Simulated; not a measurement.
An 8-atom cell of CdSe (P1) from a materials database: a relaxation of cell and atoms in a plane-wave code (PBEsol). It starts from a supercell of the PBEsol minimum, slightly strained and with each coordinate displaced at random by about 0.03 Å.

```yaml
crystal:
  lattice:
    - [8.6170127155, -0.1517122177, 0.0744711766]
    - [-2.2199464962, 3.6800371712, -0.0127066895]
    - [0.0607346342, 0.0111331026, 7.0137268841]
  atoms:
    - { symbol: Cd, position: [0.3344996879, 0.3356095842, 0.5040687699] }
    - { symbol: Cd, position: [0.1679296671, 0.6490773035, 0.9984675773] }
    - { symbol: Se, position: [0.3291111992, 0.323672307, 0.8718472228] }
    - { symbol: Se, position: [0.1725334611, 0.6827954335, 0.3768644991] }
    - { symbol: Cd, position: [0.8293526737, 0.3212917321, 0.5089223424] }
    - { symbol: Cd, position: [0.6620866873, 0.6592165702, 1.0033949387] }
    - { symbol: Se, position: [0.8266269728, 0.3159888103, 0.8751304036] }
    - { symbol: Se, position: [0.6658137681, 0.6614983821, 0.3768173722] }
kpoints:
  mp_grid: { grid: [6, 6, 4] }
hamiltonian:
  xc: pbesol
scf:
  occupations: { method: fermi_dirac, width: 0.05 }
relax:
  f_tol: 0.01
  cell: {}
  max_steps: 120
```

The trajectory has 5 recorded frames, each with fractional positions and then forces in eV/Å along x, y and z. Some frames, the last among them, repeat a geometry solved again on a basis re-selected at its cell; pressure is positive in compression.

Step 1: energy 0.0 meV/atom from step 1, largest force component 0.653 eV/Å, pressure +1.39 GPa; a = 8.619 Å, b = 4.298 Å, c = 7.014 Å, α = 90.35°, β = 89.01°, γ = 122.11°
```
Cd 0.3345 0.3356 0.5041    -0.392   0.330  -0.126
Cd 0.1679 0.6491 0.9985    -0.241  -0.003   0.189
Se 0.3291 0.3237 0.8718     0.057  -0.041   0.212
Se 0.1725 0.6828 0.3769     0.027  -0.653  -0.170
Cd 0.8294 0.3213 0.5089    -0.006   0.318  -0.342
Cd 0.6621 0.6592 0.0034     0.161  -0.327   0.065
Se 0.8266 0.3160 0.8751    -0.043   0.494   0.272
Se 0.6658 0.6615 0.3768     0.438  -0.117  -0.099
```

Step 2: energy -14.2 meV/atom from step 1, largest force component 0.179 eV/Å, pressure -0.18 GPa; a = 8.597 Å, b = 4.316 Å, c = 7.044 Å, α = 90.02°, β = 89.74°, γ = 120.21°
```
Cd 0.3320 0.3230 0.4987     0.090   0.008   0.054
Cd 0.1636 0.6575 0.0039     0.009   0.062  -0.100
Se 0.3286 0.3257 0.8765     0.111   0.009  -0.044
Se 0.1645 0.6530 0.3757     0.097   0.117   0.087
Cd 0.8332 0.3223 0.5036    -0.046  -0.062   0.057
Cd 0.6645 0.6706 0.0027    -0.089  -0.005  -0.076
Se 0.8311 0.3388 0.8789     0.007  -0.105  -0.083
Se 0.6706 0.6582 0.3756    -0.179  -0.024   0.106
```

Step 3: energy -15.7 meV/atom from step 1, largest force component 0.005 eV/Å, pressure +0.04 GPa; a = 8.607 Å, b = 4.306 Å, c = 7.014 Å, α = 90.00°, β = 90.00°, γ = 120.09°
```
Cd 0.3325 0.3268 0.5013    -0.001  -0.003   0.002
Cd 0.1647 0.6596 0.0015     0.000   0.003   0.002
Se 0.3311 0.3265 0.8773     0.001   0.000   0.000
Se 0.1658 0.6597 0.3775    -0.004   0.002  -0.003
Cd 0.8323 0.3260 0.5017    -0.004   0.003  -0.004
Cd 0.6645 0.6623 0.0013     0.004  -0.005   0.004
Se 0.8312 0.3288 0.8775     0.002  -0.001   0.000
Se 0.6659 0.6596 0.3773     0.000   0.001   0.000
```

Step 4: energy -15.7 meV/atom from step 1, largest force component 0.001 eV/Å, pressure 0.00 GPa; a = 8.603 Å, b = 4.304 Å, c = 7.021 Å, α = 90.00°, β = 90.00°, γ = 120.03°
```
Cd 0.3320 0.3269 0.5016     0.000   0.000   0.000
Cd 0.1650 0.6602 0.0016     0.000   0.000   0.000
Se 0.3315 0.3267 0.8773     0.000   0.000   0.000
Se 0.1654 0.6603 0.3773    -0.001   0.000   0.000
Cd 0.8320 0.3269 0.5016     0.000   0.000   0.000
Cd 0.6650 0.6606 0.0016     0.001   0.000   0.000
Se 0.8316 0.3272 0.8773     0.001  -0.001   0.000
Se 0.6654 0.6603 0.3773    -0.001   0.000   0.000
```

Step 5: energy -15.8 meV/atom from step 1, largest force component 0.001 eV/Å, pressure 0.00 GPa; a = 8.603 Å, b = 4.304 Å, c = 7.021 Å, α = 90.00°, β = 90.00°, γ = 120.03°
```
Cd 0.3320 0.3269 0.5016     0.000   0.000   0.000
Cd 0.1650 0.6602 0.0016     0.000   0.000   0.000
Se 0.3315 0.3267 0.8773     0.000   0.000   0.000
Se 0.1654 0.6603 0.3773    -0.001   0.000   0.000
Cd 0.8320 0.3269 0.5016     0.000   0.000   0.000
Cd 0.6650 0.6606 0.0016     0.001  -0.001   0.000
Se 0.8316 0.3272 0.8773     0.001  -0.001   0.000
Se 0.6654 0.6603 0.3773    -0.001   0.000   0.000
```

The walk took 4 steps, besides SCFs solved again on a fresh basis, and changed the volume by +2.3 %. The last SCF, on a fresh basis, lies 15.8 meV an atom below the first. At the end: it is hexagonal, P6_3mc (No. 186); conventional cell a = 4.303 Å, c = 7.021 Å, 28.14 Å³ an atom. Cd has 4 Se at 2.63–2.64 Å; Se has 4 Cd at 2.63–2.64 Å.

Run as `dft run input.yaml --threads 2 --pin off --max-ram 2211MiB --backend cpu --events-out ev --progress --plain --runs-dir out`. Wall time 4.6 min on 2 threads of Arm Neoverse V2, on a shared host, load about 0.3 per core; peak host memory 1.3 GiB.

No spin polarisation and no zero-point or thermal motion.
